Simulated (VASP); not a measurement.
Set up this calculation in VASP 6.6.1, as the native input.

| Property | Result |
| --- | --- |
| Task | relaxation of cell and atoms |
| Functional | PBEsol |
| Potentials or basis | VASP PAW PBE potentials, release 64 (Cs_sv, In_d, Ag, Br) |
| Cutoff | 600 eV |
| k mesh | 6 × 6 × 6 |
| Occupations | methfessel-paxton, width 0.1 eV |
| Spin | no spin polarisation |
| Further INCAR settings | ALGO = Normal; EDIFF = 1e-07; IBRION = 2; EDIFFG = -0.005; NSW = 90; ISIF = 3 |

The structure of Cs2InAgBr6 lies in POSCAR:

```
Cs2InAgBr6                              
1.0
    0.0000000000      5.4564876865      5.4564876865
    5.4564876865      0.0000000000      5.4564876865
    5.4564876865      5.4564876865      0.0000000000
  Cs              In              Ag              Br            
     2     1     1     6
Direct
     0.7500000000000000    0.7500000000000000    0.7500000000000000
     0.2500000000000000    0.2500000000000000    0.2500000000000000
     0.0000000000000000    0.0000000000000000    0.0000000000000000
     0.5000000000000000    0.5000000000000000    0.5000000000000000
     0.7532579779875469    0.2467420220124531    0.2467420220124531
     0.2467420220124531    0.2467420220124531    0.7532579779875469
     0.2467420220124531    0.7532579779875469    0.7532579779875469
     0.2467420220124531    0.7532579779875469    0.2467420220124531
     0.7532579779875469    0.2467420220124531    0.7532579779875469
     0.7532579779875469    0.7532579779875469    0.2467420220124531
```

The cell comes from a database or a generator and needn't be the stable form of this composition.

The input as run:

INCAR

```
SYSTEM = Cs2InAgBr6
PREC = Accurate
ENCUT = 600
EDIFF = 1E-7
ISMEAR = 1
SIGMA = 0.1
LREAL = .FALSE.
LASPH = .TRUE.
NELM = 80
ALGO = Normal
ISIF = 3
LWAVE = .FALSE.
LCHARG = .FALSE.
GGA = PS
IBRION = 2
NSW = 90
EDIFFG = -0.005
KPAR = 4
```

KPOINTS

```
Automatic mesh
0
G
  6 6 6
  0 0 0
```

Potentials or basis: VASP PAW PBE potentials, release 64 (Cs_sv, In_d, Ag, Br).

Launch:

```bash
$ cat potpaw_PBE.64/Cs_sv/POTCAR potpaw_PBE.64/In_d/POTCAR potpaw_PBE.64/Ag/POTCAR potpaw_PBE.64/Br/POTCAR > POTCAR
$ mpirun -np 4 vasp_std > vasp.out
```

It gave:

* Relaxed volume: 32.53 Å³/atom
* Relaxed cell: a = 7.720 Å, b = 7.720 Å, c = 7.720 Å, α = 60.00°, β = 60.00°, γ = 60.00°
* Space group after relaxing (to 0.05 Å): Fm-3m (No. 225)
* Energy gained by relaxing: 0.0 meV/atom
* Ionic steps: 2
* Pressure after relaxing: 0.0 GPa
* Band gap on the k mesh: none (metal or under the smearing width)

Caveat: the PAW data sets were made with another functional, which shifts forces and pressure a little.

It took 2.4 min on 4 MPI ranks on AMD EPYC 9R45 (Zen 5), with other jobs on the host, peak memory 0.85 GiB a rank.
